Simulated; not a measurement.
# Cu: Au on the Cu sites

The calculation used an electronic-structure code, DFT PBE, scalar-relativistic, plane waves, PAW. (420 eV cutoff, 8×12×12 k-mesh, Gaussian smearing of 0.10 eV, no spin polarisation)

Starting point, cell and atoms relaxed:

```
Cu
1.0
     0.00000    0.00000   -4.21247
    -3.84249   -2.21846    0.00000
     0.00000    4.43692    0.00000
Cu
6
Direct
  0.75000 0.66667 0.66667
  0.75000 0.00000 0.33333
  0.75000 0.33333 0.00000
  0.25000 0.33333 0.33333
  0.25000 0.66667 0.00000
  0.25000 0.00000 0.66667
```

Au takes some of the 6 Cu sites (atoms counted from 1 in the order above); cell and atoms are relaxed within the symmetry of each ordered start. The mixing energy is per mixed site over the two end members in this structure and cell, which needn't be the stable phases, so a gain doesn't show that the mixture is stable. These are small ordered cells, not random alloys.

Spin–orbit coupling is left out, which can shift energies with elements as heavy as these.

(1) Give the relaxed cell with Au on sites 2 6.

Answers

(1)
```xyz
6
Lattice="0.0000 0.0000 -4.4492 -4.1385 -2.2922 0.0000 0.0000 4.5843 0.0000" Properties=species:S:1:pos:R:3 pbc="T T T"
Cu   -2.6926    1.4503   -3.3369
Au   -4.1385   -0.9049   -3.3369
Cu   -1.4459   -0.8418   -3.3369
Cu   -1.4459    0.8418   -1.1123
Cu   -2.6926    3.1340   -1.1123
Au   -4.1385    0.9049   -1.1123
```
Mixing energy -32.5 meV/site, space group Cmcm (63).

Cost: 6 runs of about 32 core-minutes in all, on Intel Xeon Platinum 8488C (Sapphire Rapids) (shared hosts).